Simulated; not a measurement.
# VClO (Pmmn): further runs

One crystal, VClO, is run at these levels: PBEsol; tasks: single point.

All numbers are computed with an electronic-structure code; they aren't measurements. Logs are shortened: lines on timing, memory, paths and dates and some standing lists are left out, and cuts for length are marked.

**1. The crystal as given**

The structure is orthorhombic, space group Pmmn (No. 59). The conventional cell has a = 3.300 Å, b = 3.780 Å, c = 7.910 Å, α = 90.00°, β = 90.00°, γ = 90.00°. V (site symmetry mm2) has 4 O at 1.97 to 2.08 Å as nearest neighbours. Cl (site symmetry mm2) has 2 V at 2.36 Å as nearest neighbours. Around O (site symmetry mm2) lie 4 V at 1.97 to 2.08 Å.

**2. Single point, PBEsol, collinear spin, ferrimagnetic start**

File input.yaml:

```yaml
crystal:
  lattice:
    - [3.3, 0.0, 0.0]
    - [0.0, 3.78, 0.0]
    - [0.0, 0.0, 7.91]
  atoms:
    - { symbol: V, position: [0.5, 0.0, 0.8852], spin: 2.0 }
    - { symbol: V, position: [0.0, 0.5, 0.1148], spin: -1.0 }
    - { symbol: Cl, position: [0.0, 0.0, 0.6721] }
    - { symbol: Cl, position: [0.5, 0.5, 0.3279] }
    - { symbol: O, position: [0.0, 0.0, 0.0458] }
    - { symbol: O, position: [0.5, 0.5, 0.9542] }
hamiltonian:
  xc: pbesol
  pseudopotentials: { kind: paw }
magnetization:
  spin_polarized: true
kpoints:
  mp_grid: { grid: [8, 7, 4] }
scf:
  occupations: { method: fermi_dirac, width: 0.05 }
output:
  forces: true
  stress: true
  eigenvalues: true
```

Potentials or basis: built-in PAW.

Command:

```
$ dft run input.yaml --threads 2 --pin off --max-ram 5632MiB --backend cpu --events-out ev --progress --plain --runs-dir out
```

Standard output:

```text
Warning: RAYON_NUM_THREADS=2 ignored (pool sized by the plan → 2); use --threads N
Engine: dft, aarch64-unknown-linux-gnu
Pseudopotentials: kind: paw
Pseudopotential: V, paw, valence charge 13, recommended cutoff 420 eV (normal), V.paw
Pseudopotential: Cl, paw, valence charge 7, recommended cutoff 420 eV (normal), Cl.paw
Pseudopotential: O, paw, valence charge 6, recommended cutoff 420 eV (normal), O.paw
Functional definition: PBEsol
  exchange = pbesol_x
  correlation = pbesol_c
Crystal: 6 atoms, lattice volume = 98.669 Å³
Basis set: ecut = 420 eV, 1957 PW (Γ), exchange–correlation on 48×54×108 points (8 copies of the dense FFT grid, shifted against one another)
Bands: 34, of which v1, the nominal top of the filled ones, is band 26 counted from 1 (25 counted from 0)
Symmetry: 4 space group operations
Space group: Pmm2 (ITA 25), of the structure as read, at distance tolerance 4.6e-5 Å
Magnetic group: BNS 25.57 (UNI 155), of the structure as read, at distance tolerance 4.6e-5 Å
k-points: 60 of 224 (time reversal used)
Non-local potential: V, projectors of the file, l = 0: 3, l = 1: 2, l = 2: 3, l = 3: 1
Non-local potential: Cl, projectors of the file, l = 0: 2, l = 1: 2, l = 2: 2
Non-local potential: O, projectors of the file, l = 0: 2, l = 1: 2, l = 2: 1
PAW form: soft (Blöchl's): semilocal exchange-correlation on the pseudo side does not see the compensation charge
PAW frozen core: V, regenerated for the run's functional, and the local potential with it (the file was generated under x = pbe(κ = 0.804, μ = 0.2195149727645171), c = pbe(β = 0.06672455060314922))
PAW frozen core: Cl, regenerated for the run's functional, and the local potential with it (the file was generated under x = pbe(κ = 0.804, μ = 0.2195149727645171), c = pbe(β = 0.06672455060314922))
PAW frozen core: O, regenerated for the run's functional, and the local potential with it (the file was generated under x = pbe(κ = 0.804, μ = 0.2195149727645171), c = pbe(β = 0.06672455060314922))
PAW one-centre angular grid: V, 590 points (default); XC on 64 Gauss nodes
PAW one-centre angular grid: Cl, 110 points (default); XC on 64 Gauss nodes
PAW one-centre angular grid: O, 110 points (default); XC on 64 Gauss nodes
Initial density: superposition of atomic densities (chi_scale 0.1, normalization cell, long waves kept (reshape's long-wave potential 0.52 eV rms))
Starting moments: Σ|m| = 3 μB on 2 of 6 sites
Initial wavefunctions: pseudopotential atomic-orbital guess
Functional: x = pbesol(κ = 0.804, μ = 0.12345679012345678), c = pbesol(β = 0.046)
SCF iter   1: F=—  HF=-9022.356331 eV  |F-HF|=—  |Δ(HF+E_count)|=         —  Δρ=8.43e-2 (↑6.42e-2 ↓8.43e-2)  dr2=4.29e1  dr2_m=2.02e0  M=0.025 μB ∫|m|=5.041 μB  β_m=0.30  ethr=3.10e-3  ⟨swp⟩=6.7  Hψ=17144  notcnv=0
Mixer restart at iter 1: flushing history
preconditioner: auto → Kerker (q_TF=auto, 2.452 Å⁻¹)  [metal: Δε(μ)=0.077 eV  Ē_g=8.831 eV  σ=0.050 eV  W_gap=0.32  n_scr=22 (ndim 8)  ℏωp=22.4 eV  f_vac=0.067  D(μ)=1.12/eV (n_scr^D=2)]
spin=Collinear: Kerker preconditioning applied to the charge; magnetization (m = ρ↑ − ρ↓) channel mixes plain (no charge-response kernel on spin).
SCF iter   2: F=—  HF=-9021.741531 eV  |F-HF|=—  |Δ(HF+E_count)|=   6.15e-1  Δρ=4.52e-2 (↑3.26e-2 ↓4.52e-2)  dr2=1.67e1  dr2_m=6.14e-1  M=0.028 μB ∫|m|=4.560 μB  β_m=0.45  ethr=3.10e-3  ⟨swp⟩=2.8  Hψ=8893  notcnv=0  defer=184
SCF iter   3: F=—  HF=-9020.355286 eV  |F-HF|=—  |Δ(HF+E_count)|=    1.39e0  Δρ=1.39e-2 (↑1.19e-2 ↓1.39e-2)  dr2=3.78e0  dr2_m=3.80e-2  M=-0.006 μB ∫|m|=4.207 μB  β_m=0.60  ethr=3.10e-3  ⟨swp⟩=3.3  Hψ=7618  notcnv=0  defer=183
SCF iter   4: F=—  HF=-9019.574461 eV  |F-HF|=—  |Δ(HF+E_count)|=   7.81e-1  Δρ=9.65e-3 (↑7.65e-3 ↓9.65e-3)  dr2=7.38e-1  dr2_m=1.78e-2  M=0.003 μB ∫|m|=4.081 μB  β_m=0.80  ethr=3.10e-3  ⟨swp⟩=2.2  Hψ=6582  notcnv=0  defer=185
SCF iter   5: F=—  HF=-9019.517667 eV  |F-HF|=—  |Δ(HF+E_count)|=   5.68e-2  Δρ=7.59e-3 (↑5.96e-3 ↓7.59e-3)  dr2=1.75e-1  dr2_m=4.27e-3  M=-0.032 μB ∫|m|=4.067 μB  β_m=0.71  ethr=1.42e-3  ⟨swp⟩=2.1  Hψ=6687  notcnv=0  defer=192
SCF iter   6: F=—  HF=-9019.503784 eV  |F-HF|=—  |Δ(HF+E_count)|=   1.39e-2  Δρ=2.73e-3 (↑2.73e-3 ↓2.27e-3)  dr2=5.81e-2  dr2_m=8.98e-4  M=0.011 μB ∫|m|=4.052 μB  β_m=0.79  ethr=3.36e-4  ⟨swp⟩=2.0  Hψ=7362  notcnv=0  defer=193
SCF iter   7: F=—  HF=-9019.510404 eV  |F-HF|=—  |Δ(HF+E_count)|=   6.62e-3  Δρ=1.86e-3 (↑1.07e-3 ↓1.86e-3)  dr2=1.56e-2  dr2_m=4.69e-4  M=-0.010 μB ∫|m|=4.049 μB  β_m=0.90  ethr=1.12e-4  ⟨swp⟩=2.2  Hψ=5818  notcnv=0  defer=193
SCF iter   8: F=—  HF=-9019.512291 eV  |F-HF|=—  |Δ(HF+E_count)|=   1.89e-3  Δρ=7.44e-4 (↑7.44e-4 ↓6.52e-4)  dr2=1.59e-3  dr2_m=1.41e-4  M=0.005 μB ∫|m|=4.046 μB  β_m=0.87  ethr=3.00e-5  ⟨swp⟩=2.1  Hψ=6135  notcnv=0  defer=193
SCF iter   9: F=—  HF=-9019.512640 eV  |F-HF|=—  |Δ(HF+E_count)|=   3.49e-4  Δρ=5.23e-4 (↑5.23e-4 ↓3.97e-4)  dr2=6.77e-4  dr2_m=2.02e-5  M=-0.005 μB ∫|m|=4.045 μB  β_m=0.79  ethr=3.06e-6  ⟨swp⟩=2.0  Hψ=7911  notcnv=0  defer=193
SCF iter  10: F=—  HF=-9019.512694 eV  |F-HF|=—  |Δ(HF+E_count)|=   5.41e-5  Δρ=1.72e-4 (↑1.19e-4 ↓1.72e-4)  dr2=1.07e-4  dr2_m=5.81e-6  M=0.003 μB ∫|m|=4.046 μB  β_m=0.89  ethr=1.30e-6  ⟨swp⟩=2.0  Hψ=5880  notcnv=0  defer=193
SCF iter  11: F=—  HF=-9019.512719 eV  |F-HF|=—  |Δ(HF+E_count)|=   2.51e-5  Δρ=8.73e-5 (↑5.59e-5 ↓8.73e-5)  dr2=1.40e-5  dr2_m=2.18e-6  M=0.000 μB ∫|m|=4.046 μB  β_m=0.89  ethr=2.06e-7  ⟨swp⟩=2.2  Hψ=5907  notcnv=0  defer=193
SCF iter  12: F=—  HF=-9019.512728 eV  |F-HF|=—  |Δ(HF+E_count)|=   9.19e-6  Δρ=6.40e-5 (↑6.40e-5 ↓6.37e-5)  dr2=1.31e-5  dr2_m=1.44e-6  M=-0.001 μB ∫|m|=4.046 μB  β_m=0.94  ethr=2.70e-8  ⟨swp⟩=2.0  Hψ=6094  notcnv=0  defer=193
SCF iter  13: F=—  HF=-9019.512729 eV  |F-HF|=—  |Δ(HF+E_count)|=   8.48e-7  Δρ=2.67e-5 (↑1.62e-5 ↓2.67e-5)  dr2=2.23e-6  dr2_m=1.46e-7  M=-0.001 μB ∫|m|=4.046 μB  β_m=0.97  ethr=2.51e-8  ⟨swp⟩=2.2  Hψ=5466  notcnv=0  defer=193
SCF iter  14: F=—  HF=-9019.512729 eV  |F-HF|=—  |Δ(HF+E_count)|=   1.70e-7  Δρ=3.93e-5 (↑3.93e-5 ↓3.66e-5)  dr2=3.57e-6  dr2_m=6.72e-7  M=0.001 μB ∫|m|=4.046 μB  β_m=0.97  ethr=4.29e-9  ⟨swp⟩=2.1  Hψ=7123  notcnv=0  defer=193
SCF iter  15: F=—  HF=-9019.512729 eV  |F-HF|=—  |Δ(HF+E_count)|=   1.09e-7  Δρ=9.29e-6 (↑5.88e-6 ↓9.29e-6)  dr2=1.89e-7  dr2_m=1.72e-8  M=0.000 μB ∫|m|=4.046 μB  β_m=0.96  ethr=4.29e-9  ⟨swp⟩=2.6  Hψ=6640  notcnv=0  defer=193
SCF iter  16: F=—  HF=-9019.512729 eV  |F-HF|=—  |Δ(HF+E_count)|=   3.42e-8  Δρ=1.54e-6 (↑1.43e-6 ↓1.54e-6)  dr2=1.25e-8  dr2_m=5.87e-11  M=0.000 μB ∫|m|=4.046 μB  β_m=0.98  ethr=3.64e-10  ⟨swp⟩=2.1  Hψ=6080  notcnv=0  defer=193
SCF iter  17: F=-9019.512729 eV  HF=-9019.512729 eV  |F-HF|=2.80e-10  |Δ(HF+E_count)|=   1.84e-8  Δρ=7.82e-7 (↑6.06e-7 ↓7.82e-7)  dr2=2.74e-9  dr2_m=8.22e-11  M=0.000 μB ∫|m|=4.046 μB  ethr=2.41e-11  ⟨swp⟩=8.2  Hψ=14842  notcnv=0
SCF 1 converged in 17 iterations: F = -9019.512729 eV  dr2 = 2.74e-9
WARN: an SCF from ferromagnetic starting moments (-2.00, -1.84, 0.00, 0.00, 0.00, 0.00 Bohr magnetons, atom by atom) was not made, by what the run has read of turns of its moments that order reads lower: the deck asks for what bars it, or types moments that do (magnetization.spin_polarized, in the input reference, names some of the keys), or the run goes by scf.lower_state_search: light, the default, which as a rule tries one only behind a close that has lost an order of both signs, or on which an open d or half-filled 4f shell of a PAW file has lost a moment that was set nearer to Hund's than to what is left; or, under a Hubbard U, one that names an f shell that the input leaves bare beside given moments, or a larger moment for a shell of low spin that is given one. standard, with a start from the atoms, tries one behind each close (in a relaxation, ahead of its steps or at their end). To set out from that order, type those moments (crystal.atoms[].spin; where shells were raised to Hund's moment, beside crystal.symmetry.detect: false) under scf.lower_state_search: light. The bands of the close that named these starting moments, or of the one ahead of a search that led to it (under cold or Methfessel-Paxton smearing those of the Gaussian ahead of it) read a cost of -48.28 meV for the turn to them, carried on from a small turn (-48.28 by the pairs of d shells alone)
SCF converged after 17 iterations
Magnetization: 0.0000 μB (26.0000 up, 26.0000 down)
Absolute magnetization: 4.0488 μB (∫|ρ↑−ρ↓|, with the PAW one-centre terms)
Spin contamination: 1.8255 ħ² per cell (⟨S²⟩ above its minimum at these occupations)
Per-site moments (μB) at R_I (Å): [(1.4500924393885248, 0.811481625499087), (-1.4500793397673066, 0.811481625499087), (-0.007824166654004034, 0.9729945698953251), (0.00782492765256266, 0.9729945698953252), (0.037852509699896675, 0.811481625499087), (-0.037851361982611256, 0.811481625499087)]
Free energy (F): -9019.512729 eV
Harris-Foulkes:  -9019.512729 eV  (|F-HF|=2.80e-10)
Internal energy: -9019.466530 eV  (E = F + TS)
E sigma→0 (E₀):  -9019.489630 eV
Entropy (-TS):   -0.046199 eV (-7.700 meV/atom)
Fermi energy:    7.486332 eV
--- Per-component energies (eV) ---
  E_band       = -590.023052
  E_kinetic    = 1338.361053
  E_local      = -6491.005698  (includes V_loc(G=0)·N_el)
  E_nonlocal   = 69.201907
  E_hartree    = 2854.603269
  E_xc         = -613.343609
  E_vxc        = -755.122813  (∫ρ·V_xc dr)
  E_paw        = -3761.947569  (= ΣΔE_a)
  E_vpaw       = -460.671555  (= ΣTr[D̂ρ^β])
  E_aug_tail   = 0.005667  (compensation charges beyond the density's cutoff)
  E_ewald      = -2415.868349
  E_core_change = 0.526798  (= ΣΔE_core)
  E_smearing   = -0.046199  (= −TS)
  E_closure    = -0.000000  (closes the sum)
  Σ components = -9019.512729   (vs F -9019.512729, Δ=0.00e0)
--- Forces (eV/Å), atoms counted from 1 ---
  atom   1  V      0.00000000     0.00000000     0.09440652
  atom   2  V      0.00000000     0.00000000    -0.09446357
  atom   3  Cl     0.00000000     0.00000000     0.34808816
  atom   4  Cl     0.00000000     0.00000000    -0.34810127
  atom   5  O      0.00000000     0.00000000     0.17175572
  atom   6  O      0.00000000     0.00000000    -0.17172296
  max |Σ_I F_I| component: 3.74e-5 eV/Å
--- Stress (GPa, compression-positive) ---
       -1.820143       0.000000       0.000000
        0.000000      -4.440173       0.000000
        0.000000       0.000000      -2.408358
  P = ⅓ Tr σ = -2.8896 GPa (-28.896 kbar)
--- Band table (eV; the first three rows and the last of 120) ---
  k-point 0 ↑: bands = ["-57.9060", "-56.0837", "-31.9900", "-31.8382", "-31.7750", "-30.3807", "-29.9604", "-29.8711", "-12.6522", "-11.4587", "-8.6558", "-8.4941", "0.5580", "0.8921", "1.3669", "1.4314", "2.9559", "3.0404", "3.7880", "3.9134", "3.9194", "4.2079", "4.2710", "4.6394", "6.6955", "6.8303", "8.3423", "8.7090", "8.8929", "9.4669", "9.6738", "9.8051", "10.4686", "10.5339"]
  k-point 1 ↑: bands = ["-57.9060", "-56.0837", "-31.9900", "-31.8381", "-31.7750", "-30.3807", "-29.9604", "-29.8711", "-12.6517", "-11.4587", "-8.6960", "-8.4524", "0.5581", "0.7701", "1.3680", "1.5621", "3.0177", "3.1085", "3.7587", "3.9553", "3.9807", "4.0540", "4.2039", "4.5900", "6.6955", "6.8385", "8.3332", "8.7179", "8.8929", "9.4542", "9.6691", "9.8133", "10.4824", "10.5923"]
  k-point 2 ↑: bands = ["-57.9060", "-56.0837", "-31.9900", "-31.8381", "-31.7750", "-30.3807", "-29.9604", "-29.8711", "-12.6513", "-11.4587", "-8.7255", "-8.4213", "0.5579", "0.6813", "1.3689", "1.6545", "2.9966", "3.4423", "3.6621", "3.7372", "3.9837", "4.0580", "4.1993", "4.5288", "6.6955", "6.8460", "8.3243", "8.7279", "8.8928", "9.4442", "9.6643", "9.8213", "10.4959", "10.6337"]
  k-point 59 ↓: bands = ["-57.9000", "-56.0773", "-32.0190", "-31.8584", "-31.8198", "-30.4139", "-29.9607", "-29.9402", "-11.6098", "-11.5610", "-8.0941", "-8.0832", "-0.0519", "-0.0451", "1.7787", "1.9975", "2.1392", "2.1865", "2.7543", "2.7552", "3.1310", "3.2708", "3.8795", "3.9052", "7.1103", "7.3060", "7.7694", "8.4725", "9.4688", "9.6412", "9.7449", "10.1562", "10.4865", "11.1033"]
```

It took 32 s on 2 threads of Arm Neoverse V2, shared host; peak memory 0.56 GiB.

What came out:

| Quantity | Value |
| --- | --- |
| Free energy | -9019.5127 eV |
| Pressure | -2.9 GPa |
| Largest force | 0.348 eV/Å |
| Band gap on the k mesh | none (metal or under the smearing width) |
| Net moment | 0.00 μB per cell |
| Absolute moment | 4.05 μB per cell |
| Site moments | V +1.45, -1.45; Cl -0.01, +0.01; O +0.04, -0.04 μB |

Forces in eV/Å, atoms in the order of the input:
```
V    0.000  0.000  0.094
V    0.000  0.000 -0.094
Cl   0.000  0.000  0.348
Cl   0.000  0.000 -0.348
O    0.000  0.000  0.172
O    0.000  0.000 -0.172
```

Levels at points of the mesh, in eV from the Fermi level:
Spin up:
| k point | band 23 | band 24 | band 25 | band 26 | band 27 | band 28 | band 29 | band 30 |
| --- | --- | --- | --- | --- | --- | --- | --- | --- |
| (0.00, 0.00, 0.00) | -3.22 | -2.85 | -0.79 | -0.66 | 0.86 | 1.22 | 1.41 | 1.98 |
| (0.00, 0.00, -0.50) | -3.29 | -2.96 | -0.79 | -0.64 | 0.84 | 1.24 | 1.41 | 1.96 |
| (-0.50, 0.00, 0.00) | -3.10 | -3.00 | -0.24 | -0.18 | 0.37 | 1.42 | 1.83 | 1.83 |
| (-0.50, 0.00, -0.50) | -3.10 | -3.00 | -0.24 | -0.19 | 0.37 | 1.43 | 1.82 | 1.83 |
Spin down:
```
             k point  band 24  band 25  band 26  band 27  band 28  band 29
  (0.00, 0.00, 0.00)    -2.85    -0.79    -0.66     0.86     1.22     1.41
 (0.00, 0.00, -0.50)    -2.96    -0.79    -0.64     0.84     1.24     1.41
 (-0.50, 0.00, 0.00)    -3.00    -0.24    -0.18     0.37     1.42     1.83
(-0.50, 0.00, -0.50)    -3.00    -0.24    -0.19     0.37     1.43     1.82
```

Caveat: the magnetic or orbital state may not be the lowest; semilocal functionals often make such compounds metallic where correlation or magnetic order opens a gap, which also shifts bond lengths; the PAW data sets come from PBE, with cores solved anew for the run's functional, which leaves a small shift of forces and pressure. With open d or f shells a metallic result of PBEsol can be an artefact of self-interaction; +U or a hybrid may open a gap.

(Continued in part 2 of 2.)
